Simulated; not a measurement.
KBS2O8 — ¹⁷O NMR of the central transition

Cell: a computed structure from the Materials Project (it need not be an observed phase), taken as it stands.

```cif
data_KBS2O8
_symmetry_space_group_name_H-M 'P4/ncc:1'
_symmetry_Int_Tables_number 130
_cell_length_a 9.2261
_cell_length_b 9.2261
_cell_length_c 7.5428
_cell_angle_alpha 90.000
_cell_angle_beta 90.000
_cell_angle_gamma 90.000
loop_
_atom_site_label
_atom_site_type_symbol
_atom_site_symmetry_multiplicity
_atom_site_Wyckoff_symbol
_atom_site_fract_x
_atom_site_fract_y
_atom_site_fract_z
K K 4 c 0.5000 0.0000 0.4363
B B 4 b 0.0000 0.0000 0.5000
S S 8 f 0.8461 0.1539 0.2500
O17 O 16 g 0.2957 0.8740 0.1781
O33 O 16 g 0.4670 0.3708 0.3915
```

One atom of each set is listed.

Method: Kohn–Sham DFT, r2SCAN, plane waves and PAW, scalar-relativistic, 500 eV cutoff, Γ-centred 3×3×3 k-points, Fermi–Dirac smearing 0.02 eV.

¹⁷O has I = 5/2 and Q = -25.58 mb (Pyykkö 2018); at 18.8 T its Larmor frequency is ν₀ = 108.6 MHz. Only the quadrupole interaction is simulated: positions count from each site's isotropic chemical shift, and shift anisotropy, dipolar and J coupling are left out.

(1) Give C_Q, η, the quadrupolar product P_Q = |C_Q|(1 + η²/3)^½, the second-order isotropic shift and the breadth of the pattern (static powder) for each O site.

## Answers

(1) 

```tsv
site	first shell	C_Q (MHz)	η	P_Q (MHz)	δ_QIS (ppm)	breadth (kHz)
O17	1 S at 1.44 Å; also 2 K at 2.87–2.95 Å	-8.09	0.13	8.12	-33.5	21.1
O33	1 B at 1.48 Å, 1 S at 1.56 Å, angle 130°	-10.1	0.38	10.3	-54.3	39.3
```

δ_QIS = −(ν_Q²/30ν₀²)[I(I+1) − 3/4](1 + η²/3) × 10⁶ ppm with ν_Q = 3|C_Q|/[2I(2I−1)]; it falls as 1/B₀² in ppm, and the breadth as 1/B₀ in kHz.

At O17 V_zz points along its bond to S (within 1°).

The largest force is 0.5 eV/Å, so the atoms aren't at the calculated equilibrium and relaxing them would move these values.

Time and hardware: the run behind this (48 atoms in its input) took 5.8 min on one thread of Intel Xeon at 2.5 GHz (Skylake/Cascade Lake), with a peak memory of 2.6 GiB. The command was `dft run input.yaml --threads 1 --pin off --max-ram 3072MiB --backend cpu --events-out ev --progress --plain --runs-dir out`. The host was shared, and the program was a development build.
